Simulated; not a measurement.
Crystal: MnBr2.

```
Br Mn
1.0
     3.82000    0.00000    0.00000
    -1.91000    3.30822    0.00000
     0.00000    0.00000    6.19000
Br Mn
2 1
Direct
  0.66667 0.33333 0.75000
  0.33333 0.66667 0.25000
  0.00000 0.00000 0.00000
```

Base run:

```yaml
Program: an electronic-structure code
Functional: PBEsol
Potentials_or_basis: all-electron LAPW, scalar-relativistic
Cutoff: 216 eV
Density_cutoff: 863 eV
Basis_error_allowed: 0.002 eV/atom
k_mesh: 8 × 8 × 5
Occupations: fermi-dirac, width 0.05 eV
Spin: collinear spin, ferromagnetic start
Starting_moments: "[0.0, 0.0, 4.0] μB"
Hubbard_terms: Mn d U = 8 eV
```

Its results: band gap on the k mesh 3.36 eV, indirect (least direct gap 3.49 eV); pressure 1.9 GPa; net moment 5.00 μB per cell; site moments Br +0.02; Mn +4.78 μB; largest force 0.033 eV/Å.

Problem. The run is repeated on the same cell with these changes: hubbard terms from Mn d U = 8 eV to Mn d U = 2 eV. What comes out?

Solution. Band gap on the k mesh 2.40 eV, indirect (least direct gap 2.50 eV); pressure -0.5 GPa; net moment 5.00 μB per cell; site moments Br +0.09; Mn +4.63 μB; largest force 0.285 eV/Å.

Caveats: the magnetic state may not be the lowest; U is the effective U less J, on atomic orbitals that reach past the spheres; an odd mesh through Γ misses points on the zone boundary, where band edges often lie; the cell's inner coordinates are idealised or old, which leaves forces on the atoms; this functional lacks dispersion, which binds the layers, so the pressure and a relaxed spacing across them are unreliable.

Not every run made on this cell is shown here.

Two timed runs behind this (inputs of 3 atoms) needed 15 s of wall time each, on 4 threads of Arm Neoverse V1. Launch command: `dft run input.yaml --threads 4 --pin off --max-ram 12288MiB --backend cpu --events-out ev --progress --plain --runs-dir out`. The hosts were shared, and the program was a development build.
